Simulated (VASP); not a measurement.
# ZnCdSe2 (P-4m2) in VASP: notebook, part 2 of 2

VASP 6.6.1. Earlier steps stand in the parts before.

## Step 3: Band structure, PBE

The input, POSCAR:

```
ZnCdSe2
1.0
    4.1504522600      0.0000000000      0.0000000000
    0.0000000000      4.1504522600      0.0000000000
    0.0000000000      0.0000000000      5.9619723100
Cd Se Zn
1 2 1
Direct
    0.0000000000      0.0000000000      0.0000000000
    0.5000000000      0.0000000000      0.2739225900
    0.0000000000      0.5000000000      0.7260774100
    0.5000000000      0.5000000000      0.5000000000
```

The input, INCAR.step1:

```
SYSTEM = ZnCdSe2
  ALGO = Normal
  EDIFF = 1E-6
  ENCUT = 600
  GGA = PE
  ISIF = 2
  ISMEAR = -1
  LASPH = .TRUE.
  LCHARG = .TRUE.
  LREAL = .FALSE.
  LWAVE = .FALSE.
  NELM = 80
  PREC = Normal
  SIGMA = 0.05
```

The input, KPOINTS.step1:

```
k-points
0
Monkhorst
  5 5 4
  0 0 0
```

The input, INCAR.step2:

```
SYSTEM = ZnCdSe2
  ALGO = Normal
  EDIFF = 1E-6
  ENCUT = 600
  GGA = PE
  ICHARG = 11
  ISIF = 2
  ISMEAR = 0
  LASPH = .TRUE.
  LCHARG = .FALSE.
  LREAL = .FALSE.
  LWAVE = .FALSE.
  NELM = 80
  PREC = Normal
  SIGMA = 0.05
```

The input, KPOINTS.step2:

```
path GXMGZRAZ,XR,MA
10
line-mode
reciprocal
 0.0000000000  0.0000000000  0.0000000000  G
 0.0000000000  0.5000000000  0.0000000000  X

 0.0000000000  0.5000000000  0.0000000000  X
 0.5000000000  0.5000000000  0.0000000000  M

 0.5000000000  0.5000000000  0.0000000000  M
 0.0000000000  0.0000000000  0.0000000000  G

 0.0000000000  0.0000000000  0.0000000000  G
 0.0000000000  0.0000000000  0.5000000000  Z

 0.0000000000  0.0000000000  0.5000000000  Z
 0.0000000000  0.5000000000  0.5000000000  R

 0.0000000000  0.5000000000  0.5000000000  R
 0.5000000000  0.5000000000  0.5000000000  A

 0.5000000000  0.5000000000  0.5000000000  A
 0.0000000000  0.0000000000  0.5000000000  Z

 0.0000000000  0.5000000000  0.0000000000  X
 0.0000000000  0.5000000000  0.5000000000  R

 0.5000000000  0.5000000000  0.0000000000  M
 0.5000000000  0.5000000000  0.5000000000  A
```

Potentials or basis: VASP PAW PBE potentials, release 64 (Cd, Se, Zn).

Launch:

```sh
$ cat potpaw_PBE.64/Cd/POTCAR potpaw_PBE.64/Se/POTCAR potpaw_PBE.64/Zn/POTCAR > POTCAR
$ cp INCAR.step1 INCAR
$ cp KPOINTS.step1 KPOINTS
$ mpirun -np 1 vasp_std > vasp.out
$ cp INCAR.step2 INCAR
$ cp KPOINTS.step2 KPOINTS
$ mpirun -np 1 vasp_std > vasp.out
```

OUTCAR:

```text
SYSTEM = ZnCdSe2
   EDIFF = 1E-6
   ENCUT = 600
   GGA = PE
   ICHARG = 11
   ISIF = 2
   ISMEAR = 0
   LASPH = .TRUE.
   LREAL = .FALSE.
   NELM = 80
   PREC = Normal

 ion  position               nearest neighbor table
   1  0.000  0.000  0.000-   2 2.64   3 2.64   3 2.64   2 2.64
   2  0.500  0.000  0.274-   4 2.47   4 2.47   1 2.64   1 2.64
   3  0.000  0.500  0.726-   4 2.47   4 2.47   1 2.64   1 2.64
   4  0.500  0.500  0.500-   2 2.47   3 2.47   2 2.47   3 2.47

  LATTYP: Found a simple tetragonal cell.
 ALAT       =     4.1504522600
 C/A-ratio  =     1.4364632904

  Lattice vectors:

 A1 = (   4.1504522600,   0.0000000000,   0.0000000000)
 A2 = (   0.0000000000,   4.1504522600,   0.0000000000)
 A3 = (   0.0000000000,   0.0000000000,   5.9619723100)

Analysis of symmetry for initial positions (statically):
=====================================================================
 Subroutine PRICEL returns:
 Original cell was already a primitive cell.

 Routine SETGRP: Setting up the symmetry group for a
 simple tetragonal supercell.

 Subroutine GETGRP returns: Found  8 space group operations
 (whereof  8 operations were pure point group operations)
 out of a pool of 16 trial point group operations.

The static configuration has the point symmetry D_2d.

Analysis of symmetry for dynamics (positions and initial velocities):
=====================================================================
 Subroutine PRICEL returns:
 Original cell was already a primitive cell.

 Routine SETGRP: Setting up the symmetry group for a
 simple tetragonal supercell.

 Subroutine GETGRP returns: Found  8 space group operations
 (whereof  8 operations were pure point group operations)
[... 113 lines left out ...]
   EFERMI =   0.00;   METHOD = LEGACY
   ISMEAR =     0;   SIGMA  =   0.05  broadening in eV -4-tet -1-fermi 0-gaus
   EFERMI_NEDOS =   21; number of points for ismear=-14 and -15
   IALGO  =     38    algorithm
   IMIX   =      4    mixing-type and parameters
     AMIX     =   0.40;   BMIX     =  1.00
     AMIX_MAG =   1.60;   BMIX_MAG =  1.00
  volume/ion in A,a.u.               =      25.68       173.27
  Fermi-wavevector in a.u.,A,eV,Ry     =   1.154291  2.181294 18.128243  1.332388
  Thomas-Fermi vector in A             =   2.290929
   LORBIT       =      0    0 simple, 1 ext, 2 COOP (PROOUT), +10 PAW based schemes
   GGA     = PE    functional components
   LHFCALC =     F    Hartree Fock is set to
   AEXX    =    0.0000 exact exchange contribution
   IVDW    =     0    specifies the selected vdW correction
   LEPSILON=     F    determine dielectric tensor
   LRPA    =     F    only Hartree local field effects (RPA)
 non-spin polarized calculation
 Gauss-broadening in eV      SIGMA  =   0.05
  energy-cutoff  :      600.00
  volume of cell :      102.70
 maximum number of plane-waves:      3456

 number of electron      36.0000003 magnetization

 Free energy of the ion-electron system (eV)
  ---------------------------------------------------
  ext. energy  EPLUGINS =         0.00000000
  ---------------------------------------------------
  free energy    TOTEN  =       -11.00341020 eV

  energy without entropy =      -11.00341020  energy(sigma->0) =      -11.00341020

 E-fermi :   1.4717     XC(G=0):  -9.0490

 val. band max:        1.2103717379   @ k =   0.0000   0.0000   0.0000
 cond. band min:       1.9937758444   @ k =   0.0000   0.0000   0.0000
 fundamental gap:      0.7834041064
 Fermi energy:         1.4716591016

 k-point     1 :       0.0000    0.0000    0.0000
  band No.  band energies     occupation
      1     -11.6756      2.00000
      2     -10.9063      2.00000
      3      -6.6427      2.00000
      4      -6.6427      2.00000
      5      -6.5196      2.00000
      6      -6.4944      2.00000
[... 589 lines left out ...]
     21       5.5783      0.00000
     22       6.0342      0.00000

 [... further k-points ...]

------------------------ aborting loop because EDIFF is reached ----------------------------------------

  FORCE on cell =-STRESS in cart. coord.  units (eV):
  Direction    XX          YY          ZZ          XY          YZ          ZX
  --------------------------------------------------------------------------------------
  -------------------------------------------------------------------------------------
  Total        2.5203840      2.5203840      0.9413119      0.0000000      0.0000000     -0.0000000
  in kB       39.3184599     39.3184599     14.6846406      0.0000000      0.0000000     -0.0000000
  external PRESSURE =      31.1071868 kB  Pullay stress =       0.0000000 kB

 VOLUME and BASIS-vectors are now :
 -----------------------------------------------------------------------------
  energy-cutoff  :      600.00
  volume of cell :      102.70
      direct lattice vectors                 reciprocal lattice vectors
     4.150452260  0.000000000  0.000000000     0.240937598  0.000000000  0.000000000
     0.000000000  4.150452260  0.000000000     0.000000000  0.240937598  0.000000000
     0.000000000  0.000000000  5.961972310     0.000000000  0.000000000  0.167729729

 POSITION                                       TOTAL-FORCE (eV/Angst)
 -----------------------------------------------------------------------------------
      0.00000      0.00000      0.00000         0.000000     -0.000000      0.000000
      2.07523      0.00000      1.63312        -0.000000      0.000000      0.129373
      0.00000      2.07523      4.32885         0.000000     -0.000000     -0.129373
      2.07523      2.07523      2.98099         0.000000     -0.000000      0.000000
 -----------------------------------------------------------------------------------
    total drift:                                0.000000      0.000000      0.000000

  FREE ENERGIE OF THE ION-ELECTRON SYSTEM (eV)
  ---------------------------------------------------
  free  energy   TOTEN  =       -11.0034101997 eV

  energy  without entropy=      -11.0034101997  energy(sigma->0) =      -11.00341020
```

OUTCAR.step1:

```text
SYSTEM = ZnCdSe2
   EDIFF = 1E-6
   ENCUT = 600
   GGA = PE
   ISIF = 2
   ISMEAR = -1
   LASPH = .TRUE.
   LREAL = .FALSE.
[... 513 lines left out ...]
      2.07523      0.00000      1.63312         0.000000     -0.000000     -0.018918
      0.00000      2.07523      4.32885        -0.000000     -0.000000      0.018918
      2.07523      2.07523      2.98099        -0.000000      0.000000      0.000000
 -----------------------------------------------------------------------------------
    total drift:                                0.000000      0.000000      0.000000

  FREE ENERGIE OF THE ION-ELECTRON SYSTEM (eV)
  ---------------------------------------------------
  free  energy   TOTEN  =       -11.4465041014 eV

  energy  without entropy=      -11.4465040178  energy(sigma->0) =      -11.44650406
```

It took 1.7 min on 1 thread of AMD EPYC 7R13 (Zen 3), shared host; peak memory 0.35 GiB.

Results:

```yaml
Band_gap_along_the_path: 0.78 eV, direct
```

Levels at the corners of the path, in eV from the valence-band top:
```csv
point,band 15,band 16,band 17,band 18,band 19,band 20,band 21,band 22
Γ,-2.03,-0.16,0.00,0.00,0.78,3.17,3.57,5.88
X,-2.50,-2.11,-1.07,-0.62,3.57,4.12,5.71,5.77
X,-2.50,-2.11,-1.07,-0.62,3.57,4.12,5.71,5.77
M,-2.13,-2.00,-2.00,-1.88,3.04,3.04,3.25,3.86
M,-2.13,-2.00,-2.00,-1.88,3.04,3.04,3.25,3.86
Γ,-2.03,-0.16,0.00,0.00,0.78,3.17,3.57,5.88
Γ,-2.03,-0.16,0.00,0.00,0.78,3.17,3.57,5.88
Z,-1.42,-1.42,-0.85,-0.85,3.27,3.66,4.09,4.16
Z,-1.42,-1.42,-0.85,-0.85,3.27,3.66,4.09,4.16
R,-1.06,-0.87,-0.81,-0.57,2.28,2.43,5.95,6.40
R,-1.06,-0.87,-0.81,-0.57,2.28,2.43,5.95,6.40
A,-2.58,-2.39,-2.39,-2.39,4.96,5.28,5.28,5.35
A,-2.58,-2.39,-2.39,-2.39,4.96,5.28,5.28,5.35
Z,-1.42,-1.42,-0.85,-0.85,3.27,3.66,4.09,4.16
X,-2.50,-2.11,-1.07,-0.62,3.57,4.12,5.71,5.77
R,-1.06,-0.87,-0.81,-0.57,2.28,2.43,5.95,6.40
M,-2.13,-2.00,-2.00,-1.88,3.04,3.04,3.25,3.86
A,-2.58,-2.39,-2.39,-2.39,4.96,5.28,5.28,5.35
```

Caveat: the log is that of the step along the path at fixed density, whose energy, stress, charges and moments have no meaning.
